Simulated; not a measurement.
All numbers below come from an electronic-structure code, DFT PBE, scalar-relativistic, plane waves, PAW. Settings: cutoff 420 eV, Γ-centred meshes no coarser than 0.19 Å⁻¹ for metals and 0.3 Å⁻¹ for insulators (2π included), Gaussian smearing.

All energies are static (0 K, no zero-point motion). Only the structures computed here compete, so a lower one can exist. For metals, differences of a few meV/atom aren't resolved. Spin–orbit coupling is left out. No run is spin-polarised.

(1) Which of these relaxed structures of GaPt₃ is the lowest in energy?
A. Space group P6_3/mmc (No. 194), hexagonal, a = 5.621 Å, c = 4.502 Å. Around Ga lie 12 Pt at 2.77–2.81 Å; Pt has 4 Ga at 2.77–2.81 Å and 8 Pt at 2.78–2.82 Å.
B. Space group Pm-3n (No. 223), cubic, a = 5.052 Å. Around Ga lie 12 Pt at 2.82 Å; around Pt lie 2 Pt at 2.53 Å, 4 Ga at 2.82 Å and 8 Pt at 3.09 Å.
C. Space group Pm-3m (No. 221), cubic, a = 3.942 Å. Around Ga lie 12 Pt at 2.79 Å; Pt is coordinated by 4 Ga at 2.79 Å and 8 Pt at 2.79 Å.
D. Space group P6_3/mmc (No. 194), hexagonal, a = 4.318 Å, c = 7.973 Å. Ga is coordinated by 5 Pt at 2.49–2.58 Å and 6 Pt at 2.86 Å; around Pt on Wyckoff site b (2 atoms of the primitive cell) lie 3 Ga at 2.49 Å and 6 Pt at 2.86 Å; Pt on Wyckoff site f (4 atoms of the primitive cell) is coordinated by 1 Ga at 2.58 Å, 7 Pt at 2.75–2.86 Å and 3 Ga at 2.86 Å.
E. Space group P4/mbm (No. 127), tetragonal, a = 5.543 Å, c = 7.995 Å. Around Ga lie 4 Pt at 2.58–2.61 Å, 6 Pt at 2.77–2.87 Å and 2 Pt at 3.18 Å; around Pt on Wyckoff site g (4 atoms of the primitive cell) lie 2 Ga at 2.61 Å, 8 Pt at 2.78–2.83 Å and 2 Ga at 2.87 Å; around Pt on Wyckoff site e (4 atoms of the primitive cell) lie 4 Ga at 2.77 Å and 8 Pt at 2.81–2.83 Å; Pt on Wyckoff site h (4 atoms of the primitive cell) has 2 Ga at 2.58 Å, 8 Pt at 2.81–2.84 Å, 1 Pt at 3.03 Å and 2 Ga at 3.18 Å.

Answers

(1) E. The P4/mbm (No. 127) one; the nearest of the others lies 15 meV/atom higher.

Timing: 10 of the runs behind this (PBE cell relaxation) took 23 s to 8.2 min of wall time each (median 2.1 min), on 1 to 4 threads of various Arm Neoverse and Intel Xeon processors (where recorded). Launch command of the longest: `dft run input.yaml --threads 1 --pin off --max-ram 2560MiB --backend cpu --events-out ev --progress --plain --runs-dir out`. Some hosts were shared with other jobs. The program was a development build.
